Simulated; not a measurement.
ZrO2:

```
Zr O
1.0
     6.63501   -1.99278    0.00000
     6.63501    1.99278    0.00000
    -2.07637    0.00000    6.74435
Zr O
4 8
Direct
  0.89898 0.89898 0.78825
  0.80723 0.80723 0.21205
  0.19277 0.19277 0.78795
  0.10102 0.10102 0.21175
  0.94100 0.94100 0.12189
  0.35592 0.35592 0.79075
  0.87017 0.87017 0.49545
  0.73976 0.73976 0.85403
  0.26024 0.26024 0.14597
  0.12983 0.12983 0.50455
  0.64408 0.64408 0.20925
  0.05900 0.05900 0.87811
```

The cell comes from a database or a generator and needn't be the stable form of this composition.

Base run:

| Quantity | Value |
| --- | --- |
| Program | unnamed code |
| Functional | revPBE |
| Potentials or basis | built-in PAW |
| Cutoff | 420 eV (not typed: the program's choice for these potentials) |
| k mesh | 7 × 7 × 4 |
| Occupations | fermi-dirac, width 0.05 eV |
| Spin | no spin polarisation |

Its results: band gap on the k mesh 4.46 eV, indirect (least direct gap 4.67 eV); pressure 4.9 GPa; largest force 0.129 eV/Å.

Q: The run is repeated on the same cell with these changes: functional from revPBE to PBE; k mesh from 7 × 7 × 4 to 4 × 4 × 3. What comes out?

A: Band gap on the k mesh 4.43 eV, indirect (least direct gap 4.64 eV); pressure 2.5 GPa; largest force 0.087 eV/Å.

Several settings changed at once, so the effect can't be laid on one alone.

Caveats: the PAW data sets come from PBE, with cores solved anew for the run's functional, which leaves a small shift of forces and pressure (some runs); odd divisions of the mesh miss points on the zone boundary, where band edges often lie, so the gap on the mesh can be too wide (some runs).

Wall times with 12 atoms in the input: PBE single point, 2.5 s; revPBE band structure, 27 s. They ran on 4 threads of Arm Neoverse V2. Launch command: `dft run input.yaml --threads 4 --pin off --max-ram 11264MiB --backend cpu --events-out ev --progress --plain --runs-dir out`. The times give a sense of scale, and aren't a controlled comparison. The hosts were shared with other jobs. The program was a development build.
